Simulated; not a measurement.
SiO2:

```
CELL_PARAMETERS angstrom
4.91656 0.00000 0.00000
-2.45828 4.25786 0.00000
0.00000 0.00000 5.43163
ATOMIC_POSITIONS crystal
Si 0.46880 0.00000 0.66667
Si 0.53120 0.53120 0.00000
Si 0.00000 0.46880 0.33333
O 0.73144 0.14454 0.45218
O 0.85546 0.58690 0.11885
O 0.41310 0.26856 0.78551
O 0.26856 0.41310 0.21449
O 0.58690 0.85546 0.88115
O 0.14454 0.73144 0.54782
```

The cell comes from a database or a generator and needn't be the stable form of this composition.

Base run:

```yaml
Program: an electronic-structure code
Functional: PBE
Potentials_or_basis: built-in PAW
Cutoff: 600 eV
Density_cutoff: 2400 eV
k_mesh: 6 × 6 × 5
Occupations: fermi-dirac, width 0.05 eV
Spin: no spin polarisation
```

Its results: band gap on the k mesh 5.95 eV, indirect (least direct gap 6.25 eV); pressure 5.6 GPa; largest force 0.284 eV/Å.

**Question.** After a change of settings the same cell gave: band gap on the k mesh 6.01 eV, indirect (least direct gap 6.31 eV); pressure 7.0 GPa; largest force 0.268 eV/Å. Which change was it?
A. functional from PBE to BLYP; cutoff from 600 eV to 420 eV (not typed: the program's choice for these potentials)
B. cutoff from 600 eV to 420 eV (not typed: the program's choice for these potentials); k mesh from 6 × 6 × 5 to 11 × 11 × 9
C. potentials or basis from built-in PAW to JTH PAW; cutoff from 600 eV to 1380 eV (not typed: the program's choice for these potentials)

**Answer.** A.

BLYP binds less tightly than PBE, so the same cell stands under more pressure.

Caveats: odd divisions of the mesh miss points on the zone boundary, where band edges often lie, so the gap on the mesh can be too wide (some runs); the PAW data sets come from PBE, with cores solved anew for the run's functional, which leaves a small shift of forces and pressure (some runs).

Wall times with 9 atoms in the input: PBE single point (2 runs), 2.8 to 8.4 s each; BLYP band structure, 9.7 s; PBE band structure, 53 s. They ran on 4 threads of Arm Neoverse V2. Launch command: `dft run input.yaml --threads 4 --pin off --max-ram 11264MiB --backend cpu --events-out ev --progress --plain --runs-dir out`. The times give a sense of scale, and aren't a controlled comparison. The hosts were shared, so the times are rough. The program was a development build.
